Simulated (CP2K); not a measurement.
# Pa (I4/mmm) in CP2K: relaxation of cell and atoms with PBEsol

Aim: the relaxation of cell and atoms of Pa with PBEsol.

Everything below comes from runs of CP2K 2026.2. Logs are shortened: lines on timing, memory, paths and dates and some standing lists are left out, and cuts for length are marked.

## Step 1: The crystal as given

Symmetry: I4/mmm, No. 139, tetragonal system. Conventional cell: a = 3.925 Å, b = 3.925 Å, c = 3.238 Å, α = 90.00°, β = 90.00°, γ = 90.00°. Pa (site symmetry 4/mmm) is surrounded by 10 Pa at 3.21 to 3.24 Å.

## Step 2: Relaxation of cell and atoms, PBEsol

Input file pa_vcrelax.inp:

```
&GLOBAL
  PROJECT pa_vcrelax
  RUN_TYPE CELL_OPT
  PRINT_LEVEL LOW
&END GLOBAL
&FORCE_EVAL
  METHOD QS
  STRESS_TENSOR ANALYTICAL
  &DFT
    BASIS_SET_FILE_NAME BASIS_MOLOPT_PSI
    POTENTIAL_FILE_NAME GTH_POTENTIALS
    &MGRID
      CUTOFF 450
      REL_CUTOFF 60
      NGRIDS 4
    &END MGRID
    &QS
      METHOD GPW
      EPS_DEFAULT 1.0E-9
      EXTRAPOLATION USE_PREV_P
    &END QS
    &KPOINTS
      SCHEME MONKHORST-PACK 8 8 8
      GAMMA_CENTERED T
    &END KPOINTS
    &SCF
      SCF_GUESS ATOMIC
      EPS_SCF 1.0E-6
      MAX_SCF 100
      ADDED_MOS 13
      CHOLESKY OFF
      EPS_EIGVAL 1.0E-7
      &DIAGONALIZATION ON
        ALGORITHM STANDARD
      &END DIAGONALIZATION
      &MIXING ON
        METHOD BROYDEN_MIXING
        ALPHA 0.4
        BETA 1.5
        NBUFFER 8
      &END MIXING
      &SMEAR ON
        METHOD FERMI_DIRAC
        ELECTRONIC_TEMPERATURE [K] 300.557
      &END SMEAR
    &END SCF
    &XC
      &XC_FUNCTIONAL
        &GGA_X_PBE_SOL
        &END GGA_X_PBE_SOL
        &GGA_C_PBE_SOL
        &END GGA_C_PBE_SOL
      &END XC_FUNCTIONAL
    &END XC
    &PRINT
      &KPOINTS ON
      &END KPOINTS
      &MULLIKEN ON
        &EACH
          CELL_OPT 0
        &END EACH
        ADD_LAST NUMERIC
      &END MULLIKEN
      &MO ON
        ENERGIES T
        OCCUPATION_NUMBERS T
        &EACH
          QS_SCF 0
          CELL_OPT 0
        &END EACH
        ADD_LAST NUMERIC
      &END MO
    &END PRINT
  &END DFT
  &SUBSYS
    &CELL
      A 3.2130940696 0.0000000000 0.0000000000
      B -1.5815445766 2.7969072656 0.0000000000
      C -0.8157747465 -1.3984536328 2.7753941162
      PERIODIC XYZ
    &END CELL
    &COORD
      SCALED
      Pa  0.0000000000 0.0000000000 0.0000000000
    &END COORD
    &KIND Pa
      BASIS_SET DZVP-MOLOPT-SR-GTH-q13
      POTENTIAL GTH-PBE-q13
    &END KIND
    &PRINT
      &ATOMIC_COORDINATES ON
      &END ATOMIC_COORDINATES
      &CELL ON
      &END CELL
      &SYMMETRY ON
      &END SYMMETRY
    &END PRINT
  &END SUBSYS
  &PRINT
    &FORCES ON
    &END FORCES
    &STRESS_TENSOR ON
    &END STRESS_TENSOR
  &END PRINT
&END FORCE_EVAL
&MOTION
  &CELL_OPT
    OPTIMIZER BFGS
    MAX_ITER 40
    MAX_FORCE [eV*angstrom^-1] 0.02
    RMS_FORCE [eV*angstrom^-1] 0.02
    MAX_DR 1.0E-2
    RMS_DR 1.0E-2
    EXTERNAL_PRESSURE [bar] 0.0
    PRESSURE_TOLERANCE [bar] 200
    KEEP_SPACE_GROUP T
  &END CELL_OPT
  &PRINT
    &TRAJECTORY ON
    &END TRAJECTORY
    &CELL ON
    &END CELL
    &FORCES ON
    &END FORCES
    &STRESS ON
    &END STRESS
    &RESTART OFF
    &END RESTART
    &RESTART_HISTORY OFF
    &END RESTART_HISTORY
  &END PRINT
&END MOTION
```

Potentials or basis: GTH_POTENTIALS Pa GTH-PBE-q13; DZVP-MOLOPT-SR-GTH basis.

Launch:

```console
> OMP_NUM_THREADS=4 cp2k.psmp -i pa_vcrelax.inp -o pa_vcrelax.out
```

pa_vcrelax.out:

```text

 CP2K| version string:                                       CP2K version 2026.2
 CP2K| Input file name                                            pa_vcrelax.inp

 GLOBAL| Force Environment number                                              1
 GLOBAL| Basis set file name                                    BASIS_MOLOPT_PSI
 GLOBAL| Potential file name                                      GTH_POTENTIALS
 GLOBAL| MM Potential file name                                     MM_POTENTIAL
 GLOBAL| Coordinate file name                                      __STD_INPUT__
 GLOBAL| Method name                                                        CP2K
 GLOBAL| Project name                                                 pa_vcrelax
 GLOBAL| Run type                                                       CELL_OPT
 GLOBAL| FFT library                                                       FFTW3
 GLOBAL| Diagonalization library                                       ScaLAPACK
 GLOBAL| Cholesky decomposition library                                ScaLAPACK
 GLOBAL| DGEMM library                                                      BLAS
 GLOBAL| Direct generalized diagonalization requested                          F
 GLOBAL| Matrix multiplication library                                 ScaLAPACK
 GLOBAL| Global print level                                                  LOW
 GLOBAL| Total number of message passing processes                             1
 GLOBAL| Number of threads for this process                                    4
 GLOBAL| CPU model name                                                  UNKNOWN

 CELL| Volume [angstrom^3]:                                            24.941707
 CELL| Vector a [angstrom]:       3.213     0.000     0.000   |a| =     3.213094
 CELL| Vector b [angstrom]:      -1.582     2.797     0.000   |b| =     3.213094
 CELL| Vector c [angstrom]:      -0.816    -1.398     2.775   |c| =     3.213094
 CELL| Angle (b,c), alpha [degree]:                                   104.707865
 CELL| Angle (a,c), beta  [degree]:                                   104.707865
 CELL| Angle (a,b), gamma [degree]:                                   119.486507
 CELL| Numerically orthorhombic:                                              NO
 CELL| Periodicity                                                           XYZ

 CELL_REF| Volume [angstrom^3]:                                        24.941707
 CELL_REF| Vector a [angstrom     3.213     0.000     0.000   |a| =     3.213094
 CELL_REF| Vector b [angstrom    -1.582     2.797     0.000   |b| =     3.213094
 CELL_REF| Vector c [angstrom    -0.816    -1.398     2.775   |c| =     3.213094
 CELL_REF| Angle (b,c), alpha [degree]:                               104.707865
 CELL_REF| Angle (a,c), beta  [degree]:                               104.707865
 CELL_REF| Angle (a,b), gamma [degree]:                               119.486507
 CELL_REF| Numerically orthorhombic:                                          NO
 CELL_REF| Periodicity                                                       XYZ

 GENERATE|  Preliminary Number of Bonds generated:                             0
 GENERATE|  Achieved consistency in connectivity generation.

 *******************************************************************************
 *******************************************************************************
 **            Copyright (C) by CP2K developers group (2000-2026)             **
 *******************************************************************************

 TOTAL NUMBERS AND MAXIMUM NUMBERS

  Total number of            - Atomic kinds:                                   1
                             - Atoms:                                          1
                             - Shell sets:                                     1
                             - Shells:                                        11
                             - Primitive Cartesian functions:                  7
                             - Cartesian basis functions:                     59
                             - Spherical basis functions:                     45

  Maximum angular momentum of- Orbital basis functions:                        4
                             - Local part of the GTH pseudopotential:          2
                             - Non-local part of the GTH pseudopotential:      5

 MODULE QUICKSTEP: ATOMIC COORDINATES IN ANGSTROM

   Atom Kind Element         X             Y             Z       Z(eff)     Mass
      1    1 Pa   91      0.000000      0.000000      0.000000  13.0000 231.0359

 Crystal Symmetry Information
       International Symbol:                                              I4/mmm
[... 330 lines left out ...]
 OPT| Convergence limit for RMS gradient                            0.0003889381
 OPT| RMS gradient is converged                                               NO
 OPT|
 OPT| Pressure deviation [bar]                                 -31998.4693687157
 OPT| Pressure tolerance [bar]                                    200.0000000000
 OPT| Pressure is converged                                                   NO
 OPT| **************************************************************************

 --------------------------
 OPTIMIZATION STEP:      2
 --------------------------
[... 91 lines left out ...]
 OPT| **************************************************************************
 OPT| Step number                                                              2
 OPT| Optimization method                                                   BFGS
 OPT| Total energy [hartree]                                      -42.9675831013
 OPT| Internal pressure [bar]                                    -512.8381533766
 OPT| Effective energy change [hartree]                            -0.0003636284
 OPT| Predicted energy change [hartree]                            -0.0003643037
 OPT| Scaling factor                                                0.0000000000
 OPT| Step size                                                     0.0832995431
 OPT| Trust radius                                                  0.4724315332
 OPT| Decrease in energy                                                     YES
 OPT|
 OPT| Maximum step size                                             0.0832995431
 OPT| Convergence limit for maximum step size                       0.0100000000
 OPT| Maximum step size is converged                                          NO
 OPT|
 OPT| RMS step size                                                 0.0426247877
 OPT| Convergence limit for RMS step size                           0.0100000000
 OPT| RMS step size is converged                                              NO
 OPT|
 OPT| Maximum gradient                                              0.0002345697
 OPT| Convergence limit for maximum gradient                        0.0003889381
 OPT| Maximum gradient is converged                                          YES
 OPT|
 OPT| RMS gradient                                                  0.0001244446
 OPT| Convergence limit for RMS gradient                            0.0003889381
 OPT| RMS gradient is converged                                              YES
 OPT|
 OPT| Pressure deviation [bar]                                   -512.8381533766
 OPT| Pressure tolerance [bar]                                    200.0000000000
 OPT| Pressure is converged                                                   NO
 OPT| **************************************************************************

 --------------------------
 OPTIMIZATION STEP:      3
 --------------------------
[... 87 lines left out ...]
 OPT| **************************************************************************
 OPT| Step number                                                              3
 OPT| Optimization method                                                   BFGS
 OPT| Total energy [hartree]                                      -42.9675831164
 OPT| Internal pressure [bar]                                    -160.5789986767
 OPT| Effective energy change [hartree]                            -0.0000000152
 OPT| Predicted energy change [hartree]                            -0.0000001026
 OPT| Scaling factor                                                0.0000000000
 OPT| Step size                                                     0.0010139847
 OPT| Trust radius                                                  0.4724315332
 OPT| Decrease in energy                                                     YES
 OPT|
 OPT| Maximum step size                                             0.0010139847
 OPT| Convergence limit for maximum step size                       0.0100000000
 OPT| Maximum step size is converged                                         YES
 OPT|
 OPT| RMS step size                                                 0.0004344818
 OPT| Convergence limit for RMS step size                           0.0100000000
 OPT| RMS step size is converged                                             YES
 OPT|
 OPT| Maximum gradient                                              0.0002307121
 OPT| Convergence limit for maximum gradient                        0.0003889381
 OPT| Maximum gradient is converged                                          YES
 OPT|
 OPT| RMS gradient                                                  0.0001228532
 OPT| Convergence limit for RMS gradient                            0.0003889381
 OPT| RMS gradient is converged                                              YES
 OPT|
 OPT| Pressure deviation [bar]                                   -160.5789986767
 OPT| Pressure tolerance [bar]                                    200.0000000000
 OPT| Pressure is converged                                                  YES
 OPT| **************************************************************************

 *******************************************************************************
 ***                    GEOMETRY OPTIMIZATION COMPLETED                      ***
 *******************************************************************************

 write_final_structure: Optimization converged, writing XYZ file gladly:
  pa_vcrelax-FINAL-1_3.xyz

 write_final_structure: Optimization converged, writing CIF file gladly:
  pa_vcrelax-FINAL-1_3.cif

 write_final_structure: Done!

                    Reevaluating energy at the minimum

 CELL| Volume [angstrom^3]:                                            23.898593
 CELL| Vector a [angstrom]:       3.177     0.000     0.000   |a| =     3.176575
 CELL| Vector b [angstrom]:      -1.578     2.757     0.000   |b| =     3.176611
 CELL| Vector c [angstrom]:      -0.816    -1.398     2.729   |c| =     3.172867
 CELL| Angle (b,c), alpha [degree]:                                   104.764361
 CELL| Angle (a,c), beta  [degree]:                                   104.898395
 CELL| Angle (a,b), gamma [degree]:                                   119.780269
 CELL| Numerically orthorhombic:                                              NO
 CELL| Periodicity                                                           XYZ
[... 393 lines left out ...]
 MO|     19               1.460758              39.749238               0.000000
 MO|     20               1.461782              39.777106               0.000000
 MO| Sum:                                                              13.999970
 MO| E(Fermi):            0.672100 a.u.         18.288759 eV

 [... the levels of further k-points ...]

 !-----------------------------------------------------------------------------!
                     Mulliken Population Analysis

 #  Atom  Element  Kind  Atomic population                           Net charge
       1     Pa       1         13.000000                             -0.000000
 # Total charge                             13.000000                 -0.000000

 !-----------------------------------------------------------------------------!

 ENERGY| Total FORCE_EVAL ( QS ) energy [hartree]            -42.967583116433005
```

It took 13 min on 4 threads of Arm Neoverse N1, shared host; peak memory 0.59 GiB.

What came out:

| Property | Result |
| --- | --- |
| Free energy | -1169.2074 eV |
| Relaxed volume | 23.90 Å³/atom |
| Relaxed cell | a = 3.177 Å, b = 3.177 Å, c = 3.173 Å, α = 104.76°, β = 104.90°, γ = 119.78° |
| Space group after relaxing (to 0.05 Å) | I4/mmm (No. 139) |
| Energy gained by relaxing | 10.8 meV/atom |
| Ionic steps | 5 |
| Pressure after relaxing | 0.0 GPa |
| Band gap on the k mesh | none (metal or under the smearing width) |

Step by step:
```
step  energy change (eV)  largest force (eV/Å)  volume (Å³)
   1              0.0000                0.0000        24.94
   2             -0.0009                0.0000        24.90
   3             -0.0108                0.0000        23.91
   4             -0.0108                0.0000        23.90
   5             -0.0108                0.0000        23.90
```

Final structure:
```
Pa
1.0
     3.17658    0.00000    0.00000
    -1.57774    2.75710    0.00000
    -0.81576   -1.39844    2.72873
Pa
1
Direct
  0.00000 0.00000 0.00000
```

Caveat: the potentials were made for another functional, which shifts forces and pressure; spin-orbit coupling is left out, which moves the levels of the heavy elements; the basis of atomic orbitals isn't converged, which shifts pressures, moduli and gaps.
